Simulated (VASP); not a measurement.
Input of a VASP 6.6.1 run:

The input INCAR:

```
SYSTEM = AlH3
PREC = Accurate ; ENCUT = 520
EDIFF = 1E-7 ; ISMEAR = 0
SIGMA = 0.0136 ; LREAL = .FALSE.
LASPH = .TRUE. ; NELM = 100
ALGO = Normal ; ISIF = 2
LWAVE = .FALSE. ; LCHARG = .FALSE.
GGA = PE ; NBANDS = 16
```

Contents of KPOINTS:

```
Automatic mesh
0
G
  5 5 5
  0 0 0
```

Contents of POSCAR:

```
AlH3
1.0
    4.2625930000      0.0000000000      0.0000000000
   -2.1312960000      3.6915140000      0.0000000000
   -2.1312960000      1.2305050000      3.7795600000
Al H
2 6
Direct
    0.0000000000      0.0000000000      0.0000000000
    0.5000000000      0.5000000000      0.5000000000
    0.8800000000      0.7500000000      0.7500000000
    0.2500000000      0.3800000000      0.7500000000
    0.6200000000      0.1200000000      0.7500000000
    0.1200000000      0.2500000000      0.2500000000
    0.7500000000      0.6200000000      0.2500000000
    0.3800000000      0.8800000000      0.2500000000
```

Potentials or basis: VASP PAW PBE potentials, release 64 (Al, H).

Run with:

```sh
$ cat potpaw_PBE.64/Al/POTCAR potpaw_PBE.64/H/POTCAR > POTCAR
$ mpirun -np 1 vasp_std > vasp.out
```

(1) Estimate the pressure.

(2) Predict the band gap on the k mesh.

(3) What does it give for the largest force?

Answers

(1) 12.2 GPa.

(2) 3.18 eV, indirect (least direct gap 3.29 eV).

(3) 0.360 eV/Å.

Caveat: an odd mesh through Γ misses points on the zone boundary, where band edges often lie.

Timing: the PBE single point behind this (8 atoms in its input) took 22 s of wall time on one MPI rank of Intel Xeon Platinum 8259CL (Skylake/Cascade Lake). The host was shared with other jobs, which can slow a run.
